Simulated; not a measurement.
Straining CsCl

These are results of an electronic-structure code, DFT PBEsol, scalar-relativistic, plane waves, PAW, not measurements. Settings: 420 eV cutoff, 6×6×4 k-mesh, Gaussian smearing of 0.02 eV, no spin polarisation.

The relaxed crystal:

```
Cs Cl
1.0
     3.44909    3.44909    0.00000
    -3.44909    3.44909    0.00000
     0.00000    0.00000    6.89818
Cs Cl
2 2
Cartesian
  0.0000 0.0000 0.0000
  0.0000 3.4491 3.4491
  0.0000 3.4491 0.0000
  0.0000 0.0000 3.4491
```

Deformation: shear that moves c along a by the strain times its height over the a-b plane, the cell held and the atoms relaxed, all within the symmetry that the strain leaves. Energies are extrapolated to zero smearing. Gaps are Kohn–Sham gaps over the whole zone.

Spin-orbit coupling is left out, which matters for the bands and energies of heavy elements.

```csv
strain (%),ΔE (meV/atom),a (Å),b (Å),c (Å),gap (eV)
+0.0,0.0,4.878,4.878,6.898,4.89
+2.0,0.2,4.878,4.878,6.900,4.89
+4.0,0.8,4.878,4.878,6.904,4.88
+6.0,1.7,4.878,4.878,6.911,4.87
+8.0,3.1,4.878,4.878,6.920,4.86
+12.0,7.0,4.878,4.878,6.948,4.83
```

**Question.** What stiffness (1/V) d²E/dε² at zero strain does a cubic fit over all points give?

**Answer.** A cubic fit gives (1/V) d²E/dε² = 4 GPa at zero strain (the shear constant for this plane and direction).

This rock-salt form isn't the usual stable structure of the compound.

Time and hardware: 12 of the runs behind this (inputs of 4 atoms) took 3.6 to 22 s of wall time each (median 10 s), on one thread (processor not recorded). The program was a development build.
